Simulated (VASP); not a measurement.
Wanted: the native input for a VASP 6.6.1 run.

- Task: single point
- Functional: PBEsol
- Potentials or basis: VASP PAW PBE potentials, release 64 (Na_pv, H, O)
- Cutoff: 520 eV
- k mesh: 2 × 2 × 2, shifted
- Occupations: fermi-dirac, width 0.1034 eV
- Spin: no spin polarisation
- Dipole correction: no
- Further INCAR settings: LREAL = Auto; ALGO = Fast; EDIFF = 1e-06; NBANDS = 57

The structure of NaHO lies in POSCAR:

```
NaHO
1.0
   -3.4129159889      0.0000000000      3.3972699839
   -1.7064579945      5.5229937315     -3.3972699839
   -1.7064579945     -5.5229937315     -3.3972699839
Na H O
6 6 6
Direct
    0.0826299267      0.5816669134      0.2637139905
    0.4160721243      0.2445762238      0.9155442133
    0.7473244007      0.9030695962      0.5816833904
    0.2312237009      0.0873436891      0.4082799577
    0.5944784255      0.7595886837      0.0827631826
    0.9040801592      0.4242044456      0.7451260483
    0.0356434571      0.8319576455      0.9341355634
    0.3777601975      0.5450444554      0.6270108711
    0.6993928044      0.1898970946      0.2784684427
    0.2197126125      0.8029631528      0.7162464149
    0.6011303838      0.4906231586      0.4024990318
    0.9145477821      0.1313134003      0.0458420015
    0.2732322529      0.8801268385      0.6235042405
    0.5842053751      0.5488120192      0.2847479860
    0.9120429637      0.2035558414      0.9456057511
    0.0803815536      0.7875129713      0.0564840771
    0.4298493637      0.4612273359      0.7170367879
    0.7646151826      0.1186360023      0.3765081037
```

The cell comes from a database or a generator and needn't be the stable form of this composition.

These files were run (other wordings do the same):

INCAR

```
SYSTEM = NaHO
PREC = Accurate
ENCUT = 520
EDIFF = 1E-6
ISMEAR = -1
SIGMA = 0.1034
LREAL = Auto
LASPH = .TRUE.
NELM = 80
ALGO = Fast
ISIF = 2
LWAVE = .FALSE.
LCHARG = .FALSE.
GGA = PS
NBANDS = 57
```

KPOINTS

```
Automatic mesh
0
Gamma
  2 2 2
  0.5 0.5 0.5
```

Potentials or basis: VASP PAW PBE potentials, release 64 (Na_pv, H, O).

Run with:

```sh
$ cat potpaw_PBE.64/Na_pv/POTCAR potpaw_PBE.64/H/POTCAR potpaw_PBE.64/O/POTCAR > POTCAR
$ mpirun -np 1 vasp_std > vasp.out
```

Results of the run:

```
Pressure               : -0.6 GPa
Largest force          : 1.143 eV/Å
Band gap on the k mesh : 4.07 eV
```

Caveat: the k mesh is coarse (spacing up to 0.69 Å⁻¹), so the values aren't converged; the PAW data sets were made with another functional, which shifts forces and pressure a little.

It took 2.2 min on 1 thread of Intel(R) Xeon(R) Platinum 8375C CPU @ 2.90GHz (Ice Lake), with other jobs on the host, peak memory 0.29 GiB.
